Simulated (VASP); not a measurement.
A run of VASP 6.6.1:

File INCAR:

```
PREC = Accurate
ENCUT = 600
EDIFF = 1E-6
ISMEAR = -1
SIGMA = 0.05
LREAL = False
LASPH = True
NELM = 100
ALGO = Fast
ISIF = 3
LWAVE = False
LCHARG = False
GGA = PS
IVDW = 11
IBRION = 2
NSW = 40
EDIFFG = -0.01
```

Contents of KPOINTS:

```
regular mesh
0
Gamma
  10 10 10
```

File POSCAR:

```
Zr
1.0
   -1.8100000000      1.8100000000      1.8100000000
    1.8100000000     -1.8100000000      1.8100000000
    1.8100000000      1.8100000000     -1.8100000000
Zr
1
Direct
    0.0000000000      0.0000000000      0.0000000000
```

Potentials or basis: VASP PAW PBE potentials, release 64 (Zr_sv).

Launch:

```bash
$ cat potpaw_PBE.64/Zr_sv/POTCAR > POTCAR
$ mpirun -np 1 vasp_std > vasp.out
```

Hardware: 1 thread of Intel(R) Xeon(R) Platinum 8488C (Sapphire Rapids) (shared host).

Task: How long does it take, and how much memory?

Result: Run time: 70 s on 1 thread of Intel(R) Xeon(R) Platinum 8488C (Sapphire Rapids), with other jobs on the host, peak memory 0.17 GiB. Counts: scf iterations 57, k points 47, ion steps 3.
